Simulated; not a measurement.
# NaTiO2 (R-3m): convergence with ecutrho ratio

Aim: find how far ecutrho ratio must go before the results for NaTiO2 settle, at PBE+U. This setting moves, with any that are tied to it; all else stays.

Program: an electronic-structure code. These are calculated values, not measurements. Logs are shortened: lines on timing, memory, paths and dates and some standing lists are left out, and cuts for length are marked.

### 1 Starting point

The structure is trigonal, space group R-3m (No. 166). The conventional cell has a = 3.013 Å, b = 3.013 Å, c = 16.197 Å, α = 90.00°, β = 90.00°, γ = 120.00°. Around Ti (site symmetry -3m) lie 6 O at 2.07 Å. Around Na (site symmetry -3m) lie 6 O at 2.35 Å. Around O (site symmetry 3m) lie 3 Ti at 2.07 Å and 3 Na at 2.35 Å.

The cell comes from a database or a generator and needn't be the stable form of this composition.

### 2 With ecutrho ratio 4

input.yaml reads:

```yaml
crystal:
  lattice:
    - [1.50659145, 0.8698309792, 5.3990454898]
    - [-1.50659145, 0.8698309792, 5.3990454898]
    - [0.0, -1.7396619584, 5.3990454898]
  atoms:
    - { symbol: Ti, position: [0.5, 0.5, 0.5] }
    - { symbol: Na, position: [0.0, 0.0, 0.0] }
    - { symbol: O, position: [0.23619639, 0.23619639, 0.23619639] }
    - { symbol: O, position: [0.76380361, 0.76380361, 0.76380361] }
hamiltonian:
  xc: pbe
  pseudopotentials: { kind: nc, accuracy: stringent }
  hubbard: { sites: [{ species: Ti, l: d, u_eff: 2.0 }] }
kpoints:
  mp_grid: { grid: [9, 9, 9] }
scf:
  occupations: { method: cold, width: 0.05 }
output:
  forces: true
  stress: true
  eigenvalues: true
basis:
  ecutrho_ratio: 4
```

Potentials or basis: PseudoDojo stringent (PBE files).

Started as:

```
$ dft run input.yaml --threads 2 --pin off --max-ram 5632MiB --backend cpu --events-out ev --progress --plain --runs-dir out
```

What it wrote:

```text
Warning: RAYON_NUM_THREADS=2 ignored (pool sized by the plan → 2); use --threads N
basis.fft_grid_basis auto: the FFT boxes are laid along the combinations [[1, 0, -1], [0, 1, -1], [0, 0, 1]] of the cell's own vectors, 3.013, 3.013 and 5.672 Å long. The dense box has 36×36×72 points. Along the cell's own vectors, as sized, it would have 72×72×72, 4.00 times as many. Of the 12 symmetry operations that the crystal satisfies within crystal.symmetry.tolerance (time reversal apart; of a slab, those that keep its plane) the dense box along the cell's own vectors carries 12, and the one as laid loses 8 of those. basis.fft_grid_basis: typed keeps the cell's own vectors: state it where this run's energies or levels are differenced outside the engine with another run's, or held beside a run that keeps those vectors.
Engine: dft, aarch64-unknown-linux-gnu
Pseudopotentials: kind: nc
Pseudopotential: Ti, nc, valence charge 12, recommended cutoff 1142.878222 eV (normal), Ti.nc.paw (PseudoDojo's, or run here from an input of PseudoDojo's; its table is named by hamiltonian.pseudopotentials.accuracy)
Pseudopotential: Na, nc, valence charge 9, recommended cutoff 1197.300995 eV (normal), Na.nc.paw (PseudoDojo's, or run here from an input of PseudoDojo's; its table is named by hamiltonian.pseudopotentials.accuracy)
Pseudopotential: O, nc, valence charge 6, recommended cutoff 1251.723767 eV (normal), O.nc.paw (PseudoDojo's, or run here from an input of PseudoDojo's; its table is named by hamiltonian.pseudopotentials.accuracy)
Functional definition: PBE
  parameter kappa = 0.804
  parameter beta = 0.06672455060314922
  exchange = pbe_x(kappa = kappa, mu = beta*pi^2/3)
  correlation = pbe_c(beta = beta)
Crystal: 4 atoms, lattice volume = 42.452 Å³
Basis set: ecut = 1251.723767 eV, 4279 PW (Γ), FFT grids on a1−a3, a2−a3, a3, exchange–correlation on 72×72×144 points (8 copies of the dense FFT grid, shifted against one another)
Bands: 21, of which v1, the nominal top of the filled ones, is band 17 counted from 1 (16 counted from 0)
Symmetry: 12 space group operations
Space group: R-3m (ITA 166), of the structure as read, at distance tolerance 3.5e-5 Å
k-points: 85 of 729
Non-local potential: Ti, projectors of the file, l = 0: 2, l = 1: 2, l = 2: 2
Non-local potential: Na, projectors of the file, l = 0: 2, l = 1: 2
Non-local potential: O, projectors of the file, l = 0: 2, l = 1: 2, l = 2: 1
Initial density: superposition of atomic densities (chi_scale 0.1, normalization cell, long waves of neutral atoms under a Hubbard term (reshape's long-wave potential 0.11 eV rms, cloud 2.32 Å wide))
Initial wavefunctions: pseudopotential atomic-orbital guess
Functional: x = pbe(κ = 0.804, μ = 0.2195149727645171), c = pbe(β = 0.06672455060314922)
SCF iter   1: F=—  HF=-3765.557238 eV  |F-HF|=—  |Δ(HF+E_count)|=         —  Δρ=8.17e-2  dr2=1.44e0  ethr=3.10e-3  ⟨swp⟩=5.4  Hψ=7294  notcnv=0
preconditioner: auto → Kerker (q_TF=auto, 2.616 Å⁻¹)  [metal: Δε(μ)=0.014 eV  Ē_g=10.339 eV  σ=0.050 eV  W_gap=0.21  n_scr=16 (ndim 8)  ℏωp=23.5 eV  f_vac=0.000  D(μ)=1.89/eV (n_scr^D=16)]
SCF iter   2: F=—  HF=-3765.128896 eV  |F-HF|=—  |Δ(HF+E_count)|=   4.28e-1  S|Δr|=    0.00e0  Δρ=3.48e-2  dr2=3.85e-1  ethr=3.10e-3  ⟨swp⟩=2.0  Hψ=4152  notcnv=0  defer=13
SCF iter   3: F=—  HF=-3765.026448 eV  |F-HF|=—  |Δ(HF+E_count)|=   1.02e-1  S|Δr|=    0.00e0  Δρ=1.41e-2  dr2=5.45e-2  ethr=1.17e-3  ⟨swp⟩=2.0  Hψ=3370  notcnv=0  defer=13
SCF iter   4: F=—  HF=-3765.027200 eV  |F-HF|=—  |Δ(HF+E_count)|=   7.53e-4  S|Δr|=    0.00e0  Δρ=5.64e-3  dr2=1.34e-2  ethr=1.65e-4  ⟨swp⟩=2.3  Hψ=2904  notcnv=0  defer=13
SCF iter   5: F=—  HF=-3765.028783 eV  |F-HF|=—  |Δ(HF+E_count)|=   1.58e-3  S|Δr|=    0.00e0  Δρ=1.27e-3  dr2=4.03e-4  ethr=4.07e-5  ⟨swp⟩=2.0  Hψ=2767  notcnv=0  defer=13
SCF iter   6: F=—  HF=-3765.029337 eV  |F-HF|=—  |Δ(HF+E_count)|=   5.53e-4  S|Δr|=    0.00e0  Δρ=2.57e-4  dr2=1.52e-5  ethr=1.22e-6  ⟨swp⟩=2.1  Hψ=2832  notcnv=0  defer=13
SCF iter   7: F=—  HF=-3765.029356 eV  |F-HF|=—  |Δ(HF+E_count)|=   1.97e-5  S|Δr|=    0.00e0  Δρ=6.68e-5  dr2=1.52e-6  ethr=4.60e-8  ⟨swp⟩=2.0  Hψ=3023  notcnv=0  defer=13
SCF iter   8: F=-3765.029358 eV  HF=-3765.029358 eV  |F-HF|=3.94e-8  |Δ(HF+E_count)|=   1.92e-6  S|Δr|=    0.00e0  Δρ=1.60e-5  dr2=9.06e-8  ethr=3.03e-10  ⟨swp⟩=4.6  Hψ=8287  notcnv=0
SCF 1 converged in 8 iterations: F = -3765.029358 eV  dr2 = 9.06e-8
SCF converged after 8 iterations
Stability not checked: this state was not tested for a lower state beside it, because cold or Methfessel-Paxton smearing, or corrected tetrahedra, fill the levels in a way that the test cannot read (fill_not_monotonic; see scf.lower_state_search)
Free energy (F): -3765.029358 eV
Harris-Foulkes:  -3765.029358 eV  (|F-HF|=3.94e-8)
Internal energy: -3765.029516 eV  (E = F + TS)
E sigma→0 (E₀):  -3765.029411 eV
Entropy (-TS):   0.000157 eV (0.039 meV/atom)
Fermi energy:    12.011879 eV
--- Per-component energies (eV) ---
  E_band       = -335.359201
  E_kinetic    = 2007.884367
  E_local      = -2934.266099  (includes V_loc(G=0)·N_el)
  E_nonlocal   = -531.452295
  E_hartree    = 944.184310
  E_xc         = -657.228058
  E_vxc        = -767.133129  (∫ρ·V_xc dr)
  E_hubbard    = 1.859192  (on-site DFT+U / exact-exchange correction)
  E_vhub       = 1.242661  (the Hubbard potential's part of the band-sum identity)
  E_ewald      = -2596.010933
  E_smearing   = 0.000157  (= −TS)
  E_closure    = -0.000000  (closes the sum)
  Σ components = -3765.029358   (vs F -3765.029358, Δ=0.00e0)
--- Forces (eV/Å), atoms counted from 1 ---
  atom   1  Ti     0.00000000    -0.00000000    -0.00000000
  atom   2  Na    -0.00000000     0.00000000    -0.00000000
  atom   3  O      0.00000000    -0.00000000     0.22745391
  atom   4  O     -0.00000000     0.00000000    -0.22745391
  max |Σ_I F_I| component: 5.55e-17 eV/Å
--- Stress (GPa, compression-positive) ---
        0.999566       0.000000       0.000000
        0.000000       0.999566      -0.000000
        0.000000      -0.000000       6.766325
  P = ⅓ Tr σ = 2.9218 GPa (29.218 kbar)
--- Band table (eV; the first three rows and the last of 85) ---
  k-point 0: bands = ["-46.8961", "-40.7684", "-23.1482", "-22.9913", "-22.9913", "-12.7831", "-12.6432", "-12.6432", "-8.6692", "-7.3731", "4.2120", "6.0343", "6.0343", "7.6414", "8.0837", "8.0837", "12.1932", "12.1932", "12.7591", "13.8649", "14.9939"]
  k-point 1: bands = ["-46.8895", "-40.7658", "-23.1339", "-23.0496", "-23.0028", "-12.7718", "-12.6760", "-12.6490", "-8.5334", "-7.4069", "4.4113", "5.7914", "6.0944", "7.4936", "7.7800", "7.9132", "12.1609", "12.3902", "12.8091", "14.2848", "14.8885"]
  k-point 2: bands = ["-46.8721", "-40.7593", "-23.1962", "-23.0966", "-23.0318", "-12.7587", "-12.7403", "-12.6639", "-8.1990", "-7.4811", "4.8781", "5.4794", "6.2185", "6.3230", "7.5751", "7.7864", "11.9813", "12.8089", "13.0181", "14.3116", "15.0565"]
  k-point 84: bands = ["-46.8900", "-40.7665", "-23.1334", "-23.0497", "-23.0028", "-12.7913", "-12.6750", "-12.6490", "-8.3341", "-7.6119", "5.1011", "5.4817", "6.1294", "7.0497", "7.5055", "7.8554", "12.1372", "12.3959", "12.8793", "14.4202", "15.0396"]
Occupation matrices written to <dir>
```

Wall time 8 s (2 threads of Arm Neoverse V1, shared host); peak memory 0.76 GiB.

Results:

| Property | Result |
| --- | --- |
| Free energy | -3765.0294 eV |
| Pressure | 2.9 GPa |
| Largest force | 0.227 eV/Å |
| Band gap on the k mesh | none (metal or under the smearing width) |

### 3 With ecutrho ratio 5

Edit input.yaml of step 2 so:

```diff
@@ -23,2 +23,2 @@
 basis:
-  ecutrho_ratio: 4
+  ecutrho_ratio: 5
```

Potentials or basis: PseudoDojo stringent (PBE files).

Started as:

```
$ dft run input.yaml --threads 2 --pin off --max-ram 5632MiB --backend cpu --events-out ev --progress --plain --runs-dir out
```

It took 8.2 s on 2 threads of Arm Neoverse V1, shared host; peak memory 0.79 GiB.

Results:

| Quantity | Value |
| --- | --- |
| Free energy | -3765.0294 eV |
| Pressure | 2.9 GPa |
| Largest force | 0.227 eV/Å |
| Band gap on the k mesh | none (metal or under the smearing width) |

### 4 With ecutrho ratio 6

Edit input.yaml of step 3 so:

```diff
@@ -23,2 +23,2 @@
 basis:
-  ecutrho_ratio: 5
+  ecutrho_ratio: 6
```

Started as:

```
$ dft run input.yaml --threads 2 --pin off --max-ram 5632MiB --backend cpu --events-out ev --progress --plain --runs-dir out
```

Wall time 8.3 s (2 threads of Arm Neoverse V1, shared host); peak memory 0.83 GiB.

What came out:

| Item | Value |
| --- | --- |
| Free energy | -3765.0294 eV |
| Pressure | 2.9 GPa |
| Largest force | 0.227 eV/Å |
| Band gap on the k mesh | none (metal or under the smearing width) |

### 5 With ecutrho ratio 8

Edit input.yaml of step 4 so:

```diff
@@ -23,2 +23,2 @@
 basis:
-  ecutrho_ratio: 6
+  ecutrho_ratio: 8
```

Started as:

```
$ dft run input.yaml --threads 2 --pin off --max-ram 5632MiB --backend cpu --events-out ev --progress --plain --runs-dir out
```

It took 8.5 s on 2 threads of Arm Neoverse V1, shared host; peak memory 0.9 GiB.

The run converged. Its results:

```yaml
Free_energy: -3765.0294 eV
Pressure: 2.9 GPa
Largest_force: 0.227 eV/Å
Band_gap_on_the_k_mesh: none (metal or under the smearing width)
```

### 6 With ecutrho ratio 10

Edit input.yaml of step 5 so:

```diff
@@ -23,2 +23,2 @@
 basis:
-  ecutrho_ratio: 8
+  ecutrho_ratio: 10
```

Potentials or basis: PseudoDojo stringent (PBE files).

Started as:

```
$ dft run input.yaml --threads 2 --pin off --max-ram 5632MiB --backend cpu --events-out ev --progress --plain --runs-dir out
```

Wall time 8.9 s (2 threads of Arm Neoverse V1, shared host); peak memory 1 GiB.

Results (log left out):

| Item | Value |
| --- | --- |
| Free energy | -3765.0294 eV |
| Pressure | 2.9 GPa |
| Largest force | 0.227 eV/Å |
| Band gap on the k mesh | none (metal or under the smearing width) |

### 7 With ecutrho ratio 12

Edit input.yaml of step 6 so:

```diff
@@ -23,2 +23,2 @@
 basis:
-  ecutrho_ratio: 10
+  ecutrho_ratio: 12
```

Started as:

```
$ dft run input.yaml --threads 2 --pin off --max-ram 5632MiB --backend cpu --events-out ev --progress --plain --runs-dir out
```

It took 9.4 s on 2 threads of Arm Neoverse V1, shared host; peak memory 1.1 GiB.

It converged, with:

```yaml
Free_energy: -3765.0294 eV
Pressure: 2.9 GPa
Largest_force: 0.227 eV/Å
Band_gap_on_the_k_mesh: none (metal or under the smearing width)
```

### 8 Summary

| ecutrho ratio | energy less the tightest run, at zero smearing (meV/atom) | SCF cycles | CPU time (s) | peak memory (GiB) |
| --- | --- | --- | --- | --- |
| 4 | 0.00 | 8 | 16 | 0.76 |
| 5 | 0.00 | 8 | 16 | 0.79 |
| 6 | 0.00 | 8 | 16 | 0.83 |
| 8 | 0.00 | 8 | 17 | 0.9 |
| 10 | 0.00 | 8 | 18 | 1 |
| 12 | 0.00 | 8 | 19 | 1.1 |

Against the tightest run, the energy stays within 1 meV/atom from 4 on. The tightest run that finished is the yardstick and may itself not be fully converged.

Caveats: an odd number of electrons without spin polarisation forces a metal; a magnetic or distorted state may lie lower; U without spin polarisation on a metal has little footing.
